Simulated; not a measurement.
Structures of BaNa2: which is lowest?

Plane-wave DFT with scalar-relativistic PAW potentials, cutoff 420 eV, Γ-centred meshes chosen by cell and gap, Gaussian smearing with energies taken to zero width. Every cell was relaxed (cell and atoms) in a run of its own, within the symmetry of its start. Functional: PBE.

Relaxed structures (starts from databases or built by putting these elements on another compound's sites):
A. Fm-3m, 3 atoms in the computed cell, a = 8.955 Å; sites (symmetry × multiplicity) Na -43m × 8, Ba m-3m × 4; start: built
B. Fd-3m, 6 atoms in the computed cell, a = 10.303 Å; sites (symmetry × multiplicity) Na .-3m × 16, Ba -43m × 8; start: built
C. P6/mmm, 3 atoms in the computed cell, a = 6.071 Å, c = 4.455 Å; sites (symmetry × multiplicity) Na -6m2 × 2, Ba 6/mmm × 1; start: built
D. I4_1/amd, 6 atoms in the computed cell, a = 5.327 Å, c = 20.651 Å; sites (symmetry × multiplicity) Na 2mm. × 8, Ba -4m2 × 4; start: built
E. P6_3/mmc, 12 atoms in the computed cell, a = 7.300 Å, c = 11.850 Å; sites (symmetry × multiplicity) Na -3m. × 2 + mm2 × 6, Ba 3m. × 4; start: database

Problem. Rank them by energy. Could pressure change the order?

Solution.
| structure | group | E − E(lowest) (meV/atom) | V (Å³/atom) | gap on mesh (eV) |
| --- | --- | --- | --- | --- |
| E | P6_3/mmc | 0.0 | 45.58 | 0.00 |
| B | Fd-3m | 7.2 | 45.57 | 0.00 |
| C | P6/mmm | 37 | 47.40 | 0.00 |
| D | I4_1/amd | 74 | 48.83 | 0.00 |
| A | Fm-3m | 334 | 59.84 | 0.00 |

E is lowest, 7 meV/atom under B. The two lowest differ in volume by under 3 %, too little for a first-order estimate of what pressure does to that pair (other pairs aren't weighed here); with rigid cells even 3 % in favour of the higher one would need about 1 GPa. Other structures may lie lower than all of these, and vibrations aren't counted.

Spin-orbit coupling is left out, which matters for the bands of heavy elements.

Time and hardware: 5 timed runs behind this (PBE cell relaxation; inputs of 3 to 12 atoms) took 16 s to 4.6 min of wall time each (median 61 s), on one thread of various Arm Neoverse and Intel Xeon processors. Launch command: `dft run input.yaml --threads 1 --pin off --max-ram 2560MiB --backend cpu --events-out ev --progress --plain --runs-dir out`. The hosts were shared with other jobs. The program was a development build.
